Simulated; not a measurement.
Sr₂MgMoO₆, a database entry at a rescaled volume

```yaml
crystal:
  lattice:
    - [-0.00146, 5.57690, 0.00000]
    - [5.57557, 0.00000, 0.00000]
    - [2.78775, 2.78692, -3.96666]
  atoms:
    - { symbol: Sr, position: [0.25154, 0.75150, 0.49980] }
    - { symbol: Sr, position: [0.74846, 0.24850, 0.50020] }
    - { symbol: Mo, position: [0.00000, 0.00000, 0.00000] }
    - { symbol: Mg, position: [0.50000, 0.50000, 0.00000] }
    - { symbol: O, position: [0.23148, 0.24080, 0.50606] }
    - { symbol: O, position: [0.76852, 0.75920, 0.49394] }
    - { symbol: O, position: [0.21880, 0.25862, 0.01536] }
    - { symbol: O, position: [0.78120, 0.74138, 0.98464] }
    - { symbol: O, position: [0.26686, 0.77728, 0.01640] }
    - { symbol: O, position: [0.73314, 0.22272, 0.98360] }
```

Single point with PBE, no spin polarisation. Cutoff 420 eV, PAW datasets, 4×4×5 (shifted by 0.5, 0.5, 0.5 steps) k mesh, fermi-dirac filling (width 0.1 eV).

(1) What is the formation energy?

(2) What is the band gap?

(3) Describe some of the short contacts.

(4) What is the character of the valence top and the conduction bottom?

Origin: a database entry at a rescaled volume. Caveats: an odd or shifted mesh can miss the band edges, so this level's true gap may be smaller; atoms or cell far from equilibrium.

Results:

(1) -2.60 eV an atom against the elements' usual phases (free molecules for gases, crystals otherwise, with no correction for O₂ or N₂), so it is bound against them; other compounds may still compete. Relaxing would lower it.

(2) The gap on the k mesh is 2.04 eV; the mesh may miss the band edges, so the true gap of this level can be smaller.

(3) Mo–O at 1.95 Å: least valence density 0.97 e/Å³ and ELF 0.28 there. Mg–O at 2.01 Å: least valence density 0.31 e/Å³ and ELF 0.07 there, a closed-shell (ionic or weak) contact. Sr–O at 2.59 Å: least valence density 0.20 e/Å³ and ELF 0.09 there, a closed-shell (ionic or weak) contact. These are pseudo-fields; inside the PAW spheres they differ from the all-electron ones.

(4) Within 0.7 eV of the edges, the states project mainly on O p (97 %) below the gap and on Mo d (57 %) and O p (35 %) above it.

Timing: the run behind this (10 atoms in its input) took 15 s of wall time on one thread (processor not recorded). The program was a development build.
